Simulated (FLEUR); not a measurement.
**Bi2O3 in FLEUR: convergence with fermiSmearingEnergy**

Input of the first run (fermiSmearingEnergy 0.4 eV); the others differ in this setting and in those tied to it:

File inp.xml:

```xml
<?xml version="1.0" encoding="UTF-8" standalone="no"?>
<fleurInput fleurInputVersion="0.39">
   <comment>
      Bi2O3                                                                                               
   </comment>
   <calculationSetup>
      <cutoffs Kmax="4.59" Gmax="14.2" GmaxXC="14.2" numbands="0"/>
      <scfLoop itmax="60" minDistance="0.00001" maxIterBroyd="15" imix="Anderson" alpha="0.05" precondParam="0.0" spinf="2.0" sdNocoIR="T"/>
      <coreElectrons ctail="T" frcor="F" kcrel="0" coretail_lmax="0"/>
      <xcFunctional name="pbe" relativisticCorrections="F"/>
      <magnetism jspins="1"/>
      <soc l_soc="F" theta="0.0" phi="0.0" spav="F"/>
      <expertModes spex="0" secvar="F"/>
      <geometryOptimization l_f="T" forcealpha="1.0" forcemix="BFGS" epsdisp="0.0005" epsforce="0.0002"/>
      <ldaU l_linMix="F" mixParam="0.05" spinf="1.0"/>
   </calculationSetup>
   <cell>
      <bzIntegration valenceElectrons="60.0" mode="hist" fermiSmearingEnergy="0.01469973">
         <kPointListSelection listName="default-1"/>
         <!-- k-points included here -->
         <xi:include xmlns:xi="http://www.w3.org/2001/XInclude" href="kpts.xml"> </xi:include>
      </bzIntegration>
      <!-- symmetry operations included here -->
      <xi:include xmlns:xi="http://www.w3.org/2001/XInclude" href="sym.xml"> </xi:include>
      <bulkLattice scale="1.0">
         <bravaisMatrix>
            <row-1>    7.2821034008091736     0.0000000000000000     0.0000000000000000</row-1>
            <row-2>   -3.6410517004045868     6.3064865381480288     0.0000000000000000</row-2>
            <row-3>    0.0000000000000000     0.0000000000000000    11.2008978088923339</row-3>
         </bravaisMatrix>
      </bulkLattice>
   </cell>
   <atomSpecies>
      <species name="Bismuth (Bi)" element="Bi" atomicNumber="83">
         <mtSphere radius="2.42" gridPoints="807" logIncrement="0.017"/>
         <atomicCutoffs lmax="10" lnonsphr="8"/>
         <electronConfig flipSpins="F">
            <coreConfig>(1s1/2) (2s1/2) (2p1/2) (2p3/2) (3s1/2) (3p1/2) (3p3/2) (4s1/2) (3d3/2) (3d5/2) (4p1/2) (4p3/2) (5s1/2) (4d3/2) (4d5/2) (4f5/2) (4f7/2)</coreConfig>
            <valenceConfig>(5p1/2) (5p3/2) (6s1/2) (5d3/2) (5d5/2) (6p1/2) (6p3/2)</valenceConfig>
            <stateOccupation state="(6p1/2)" spinUp="0.500000" spinDown="0.500000"/>
            <stateOccupation state="(6p3/2)" spinUp="1.000000" spinDown="1.000000"/>
         </electronConfig>
         <energyParameters s="6" p="6" d="5" f="5"/>
         <lo type="SCLO" l="1" n="5" eDeriv="0"/>
         <lo type="SCLO" l="1" n="5" eDeriv="1"/>
         <lo type="SCLO" l="0" n="6" eDeriv="2"/>
         <lo type="SCLO" l="2" n="5" eDeriv="2"/>
         <lo type="SCLO" l="3" n="5" eDeriv="2"/>
      </species>
      <species name="Oxygen (O)" element="O" atomicNumber="8">
         <mtSphere radius="1.57" gridPoints="527" logIncrement="0.02"/>
         <atomicCutoffs lmax="8" lnonsphr="6"/>
         <electronConfig flipSpins="F">
            <coreConfig>(1s1/2)</coreConfig>
            <valenceConfig>(2s1/2) (2p1/2) (2p3/2)</valenceConfig>
            <stateOccupation state="(2p1/2)" spinUp="0.666667" spinDown="0.666667"/>
            <stateOccupation state="(2p3/2)" spinUp="1.333333" spinDown="1.333333"/>
         </electronConfig>
         <energyParameters s="2" p="2" d="3" f="4"/>
         <lo type="SCLO" l="0" n="2" eDeriv="2"/>
         <lo type="SCLO" l="1" n="2" eDeriv="2"/>
         <lo type="SCLO" l="2" n="3" eDeriv="2"/>
      </species>
   </atomSpecies>
   <atomGroups>
      <atomGroup species="Bismuth (Bi)">
         <relPos label="                   1">1.000/3.000 -1.000/3.000 .2435176500</relPos>
         <relPos label="                   2">-1.000/3.000 1.000/3.000 -.2435176500</relPos>
         <force calculate="T" relaxXYZ="TTT"/>
      </atomGroup>
      <atomGroup species="Oxygen (O)">
         <relPos label="                   3">.0000000000 .0000000000 .0000000000</relPos>
         <force calculate="T" relaxXYZ="TTT"/>
      </atomGroup>
      <atomGroup species="Oxygen (O)">
         <relPos label="                   4">1.000/3.000 -1.000/3.000 -.3684812900</relPos>
         <relPos label="                   5">-1.000/3.000 1.000/3.000 .3684812900</relPos>
         <force calculate="T" relaxXYZ="TTT"/>
      </atomGroup>
   </atomGroups>
   <output dos="F" band="F" slice="F">
      <checks vchk="F" cdinf="F"/>
      <bandDOS minEnergy="-.5*Htr" maxEnergy="0.5*Htr" sigma="0.015" storeEVData="T"/>
      <vacuumDOS vacdos="F" integ="F" star="F" nstars="0" locx1="0.0" locy1="0.0" locx2="0.0" locy2="0.0" nstm="0" tworkf="0.0"/>
      <unfoldingBand unfoldBand="F" supercellX="1" supercellY="1" supercellZ="1"/>
      <plotting iplot="0" polar="F">
         <plot TwoD="T" vec1="  1.0  0.0  0.0" vec2="  0.0  1.0  0.0" vec3="  0.0  0.0  1.0" zero="  0.0  0.0  0.0" file="plot"/>
      </plotting>
      <chargeDensitySlicing numkpt="0" minEigenval="0.0" maxEigenval="0.0" nnne="0" pallst="F"/>
      <specialOutput eonly="F"/>
      <moessbauerParams electricFieldGradient="T" isomerShift="T" coreHyperfine="T" valenceHyperfine="T"/>
      <magneticCircularDichroism mcd="F" energyLo="-10.0" energyUp="0.0"/>
   </output>
  <!-- We include the file relax.xml here to enable relaxations (see documentation) -->
  <xi:include xmlns:xi="http://www.w3.org/2001/XInclude" href="relax.xml"> <xi:fallback/> </xi:include>
</fleurInput>
```

File crystal.txt:

```
Bi2O3
&input cartesian=F /
3.8535231672  0.0000000000  0.0000000000
-1.9267615836  3.3372489569  0.0000000000
0.0000000000  0.0000000000  5.9272598622
1.8897261246
1.0 1.0 1.0

5
83 0.3333333333  0.6666666667  0.2435176500
83 0.6666666667  0.3333333333  0.7564823500
8 0.0000000000  0.0000000000  0.0000000000
8 0.3333333333  0.6666666667  0.6315187100
8 0.6666666667  0.3333333333  0.3684812900

&kpt div1=6 div2=6 div3=4 gamma=T /
```

Potentials or basis: all-electron, FLAPW.

The run is started by

```sh
$ inpgen -f crystal.txt -profile fastHighL
$ # inp.xml edited to the form shown
$ fleur_MPI
```

Measurements of this composition are mostly on another form, of space group No. 14.

Hardware: 1 thread of Arm Neoverse V1 (shared host).

Q: The values tried are 0.4 eV, 0.3 eV, 0.2 eV, 0.1 eV, 0.05 eV, 0.025 eV, 0.01 eV, loosest first. From which on does the gap on the mesh stay within 0.01 eV of the tightest run that finished?

A: From 0.2 eV on.

```csv
fermiSmearingEnergy,"energy less the tightest run, at zero smearing (meV/atom)",largest force (eV/Å),gap on the mesh (eV),SCF cycles,CPU time (s),peak memory (GiB)
0.4 eV,12.53,0.225,1.168,23,300,0.11
0.3 eV,4.43,0.202,1.151,23,290,0.11
0.2 eV,0.83,0.186,1.141,23,290,0.11
0.1 eV,0.02,0.180,1.138,23,300,0.11
0.05 eV,0.00,0.180,1.138,23,300,0.11
0.025 eV,0.00,0.180,1.138,23,290,0.11
0.01 eV,0.00,0.180,1.138,23,300,0.11
```

Against the tightest run, the energy stays within 1 meV/atom from 0.2 eV on; the largest force stays within 0.005 eV/Å from 0.1 eV on. The tightest run that finished is the yardstick and may itself not be fully converged.

Caveat, for the tightest run too: spin-orbit coupling is left out, which as a rule narrows the gap of such compounds by several tenths of an eV.
